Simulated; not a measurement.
Level of theory: DFT PBE, scalar-relativistic, plane waves, PAW. All cells share a 420 eV cutoff and Γ-centred k meshes spaced at most about 0.3 Å⁻¹ (about 0.25 or finer for metals, 2π included). No spin polarisation in the final relaxations.

Temperature and zero-point effects are left out. Lower structures may exist.

Question: Which of these relaxed structures of InSe is the lowest in energy?
A.

Space group Fd-3m:1 (No. 227). a = 7.359 Å, b = 7.359 Å, c = 7.359 Å, α = 90.00°, β = 90.00°, γ = 90.00°
```csv
atom,site,symmetry,x,y,z
In,8a,-43m,0.2500,0.2500,0.2500
Se,8b,-43m,0.2500,0.7500,0.2500
```

B.

Space group P6_3/mmc (No. 194). a = 4.086 Å, b = 4.086 Å, c = 18.710 Å, α = 90.00°, β = 90.00°, γ = 120.00°
```tsv
atom	site	symmetry	x	y	z
In	4f	3m.	0.3333	0.6667	0.1745
Se	4f	3m.	0.3333	0.6667	0.6065
```

C.

Space group Fm-3m (No. 225). a = 5.925 Å, b = 5.925 Å, c = 5.925 Å, α = 90.00°, β = 90.00°, γ = 90.00°
| atom | site | symmetry | x | y | z |
| --- | --- | --- | --- | --- | --- |
| In | 4a | m-3m | 0.0000 | 0.0000 | 0.0000 |
| Se | 4b | m-3m | 0.5000 | 0.0000 | 0.0000 |

Answer: B. It has space group P6_3/mmc (No. 194); the next, C, with the rock salt type, space group Fm-3m (No. 225), lies 91 meV/atom higher. Counting Se atoms around In (those within 1.25 times the shortest such distance or 1.15 times the sum of covalent radii, 1.27 where that leaves under three), the lowest has In 3 and the next has In 6.

Weakly bound directions are ill-defined at this level, which has no dispersion term (P6_3/mmc), and this can change margins and order among such cells. In Fm-3m an odd number of electrons in the primitive cell allows no gap without spin; a larger cell or a magnetic state could open one. A magnetic state wasn't ruled out in cells without spin, among them Fd-3m. The P6_3/mmc cell at 33.8 Å³/atom was relaxed from a cell as deposited in COD. Cells relaxed within their symmetry can be saddle points. Some structure types and database cells were kept out of the candidates from the start, so a known form may be missing.

Run times: 3 of the runs behind this (PBE cell relaxation; inputs of 2 to 8 atoms) took 32 to 69 s of wall time each, on one thread of Intel Xeon Platinum 8375C (Ice Lake). Launch command: `dft run input.yaml --threads 1 --pin off --max-ram 2560MiB --backend cpu --events-out ev --progress --plain --runs-dir out`. The hosts were shared, so the times are rough. The program was a development build.
